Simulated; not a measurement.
**Convergence notes, G0W0 on SrHfN2 (R-3m)**

A 4-atom cell of SrHfN2 (R-3m) from a materials database, relaxed with r2SCAN; one-shot G0W0 without spin-orbit coupling. No spin polarisation and no zero-point or thermal motion.

```
Sr Hf N
1.0
     1.67060    0.96452    5.90375
    -1.67060    0.96452    5.90375
     0.00000   -1.92904    5.90375
Sr Hf N
1 1 2
Direct
  0.00000 0.00000 0.00000
  0.50000 0.50000 0.50000
  0.23280 0.23280 0.23280
  0.76720 0.76720 0.76720
```

Gaps are read over the mesh points alone. G0W0 here is at a finite number of bands, screening cutoff and k mesh, not at the basis limit.

| start | potentials | frequency model | mesh | empty bands | screening cutoff (eV) | Kohn-Sham gap (eV) | G0W0 gap (eV) | rough cost |
| --- | --- | --- | --- | --- | --- | --- | --- | --- |
| r2SCAN | PAW | contour deformation | 4×4×4 | 92 | 80 | 0.60 | 0.65 | 110 core-seconds |
| r2SCAN | PAW | contour deformation | 4×4×4 | 214 | 140 | 0.60 | 0.82 | 5 core-minutes |
| r2SCAN | PAW | contour deformation | 4×4×4 | 394 | 210 | 0.60 | 0.92 | 17 core-minutes |
| HSE06 | PAW | contour deformation | 4×4×4 | 214 | 140 | 1.18 | 1.12 | 8 core-minutes |
| LDA | PAW | contour deformation | 4×4×4 | 214 | 140 | 0.13 | 0.71 | 4 core-minutes |
| PBE | PAW | contour deformation | 4×4×4 | 214 | 140 | 0.25 | 0.65 | 4 core-minutes |
| r2SCAN | PAW | Godby-Needs pole | 4×4×4 | 214 | 140 | 0.60 | 0.76 | 5 core-minutes |
| r2SCAN | PAW | contour deformation | 6×6×6 | 92 | 80 | 0.63 | 0.70 | 15 core-minutes |
| r2SCAN | norm-conserving | contour deformation | 4×4×4 | 214 | 140 | 0.61 | 0.89 | 13 core-minutes |

The quasiparticle gap on this mesh is 0.92 eV (Γ to F), against 0.60 eV from r2SCAN: +0.32 eV. Renormalisation factors Z lie between 0.72 and 0.79.

Raising bands and cutoff together moves the gap by +0.17 eV (80 to 140 eV), then +0.10 eV (140 to 210 eV); the last step is still large, so the basis limit isn't reached. Starting from HSE06 (1.18 eV against r2SCAN's 0.60 eV) gives 1.12 eV, +0.30 eV from G0W0@r2SCAN at the same screening cutoff. Starting from LDA (0.13 eV against r2SCAN's 0.60 eV) gives 0.71 eV, -0.11 eV from G0W0@r2SCAN at the same screening cutoff. Starting from PBE (0.25 eV against r2SCAN's 0.60 eV) gives 0.65 eV, -0.17 eV from G0W0@r2SCAN at the same screening cutoff. The Godby-Needs plasmon pole differs from contour deformation by -0.06 eV. A 6×6×6 mesh in place of 4×4×4 changes the opening over r2SCAN by +0.03 eV (the gap on the mesh by +0.05 eV, the r2SCAN gap by +0.03 eV). Norm-conserving potentials (wave cutoff 1252 eV against 500 eV) shift the quasiparticle gap by +0.07 eV and the r2SCAN gap by +0.01 eV. r2SCAN runs take a wave cutoff of 500 eV.

Hardware used for the timed runs behind this: 2 threads of Arm Neoverse V1. The hosts were shared, and the program was a development build.
